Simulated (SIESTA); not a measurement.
DyClO:

```
Dy Cl O
1.0
     3.91019    0.00000    0.00000
     0.00000    3.91019    0.00000
     0.00000    0.00000    6.72364
Dy Cl O
2 2 2
Direct
  0.50000 0.00000 0.83313
  0.00000 0.50000 0.16687
  0.50000 0.00000 0.37223
  0.00000 0.50000 0.62777
  0.50000 0.50000 0.00000
  0.00000 0.00000 0.00000
```

The cell is a database's computed one.

Base run:

* Program: SIESTA 5.4.2
* Functional: PBE
* Potentials or basis: PseudoDojo 0.4 standard with PseudoDojo 3+ lanthanides (4f in the core) (PBE files)
* Basis: DZ (energy shift 0.002 Ry)
* Grid cutoff: 800 Ry
* Energy shift: 0.002 Ry
* k mesh: 7 × 7 × 4
* Occupations: fermi-dirac, width 0.05 eV
* Spin: collinear spin, ferromagnetic start
* Starting moments: [5.0, 5.0, 0.0, 0.0, 0.0, 0.0] μB

Its results: band gap on the k mesh 5.44 eV, direct; pressure 0.2 GPa; net moment 0.00 μB per cell; largest force 0.117 eV/Å.

Q: The run is repeated on the same cell with these changes: basis from DZ (energy shift 0.002 Ry) to DZP (energy shift 0.01 Ry); energy shift from 0.002 Ry to 0.01 Ry. What comes out?

A: Band gap on the k mesh 5.25 eV, direct; pressure -1.8 GPa; net moment 0.00 μB per cell; largest force 0.051 eV/Å.

Caveats: the magnetic or orbital state may not be the lowest; semicore shells carry a single zeta, which can move pressures by several GPa and volumes by a few percent; spin-orbit coupling is left out, which moves the levels of the heavy elements; the 4f electrons are frozen in the core as for a trivalent ion, so they carry no moment and show no levels; the basis of atomic orbitals isn't converged, which shifts pressures, moduli and gaps; the basis has no polarisation orbitals (some runs).

Of two timed runs behind this (PBE band structure; inputs of 6 atoms), the shorter took 2.6 min of wall time and the longer 2.8 min, on one thread of Arm Neoverse V1 or Arm Neoverse V2. Launch command: `siesta < DyClO.fdf > DyClO.out 2>&1`. The hosts were shared with other jobs, which can slow a run.
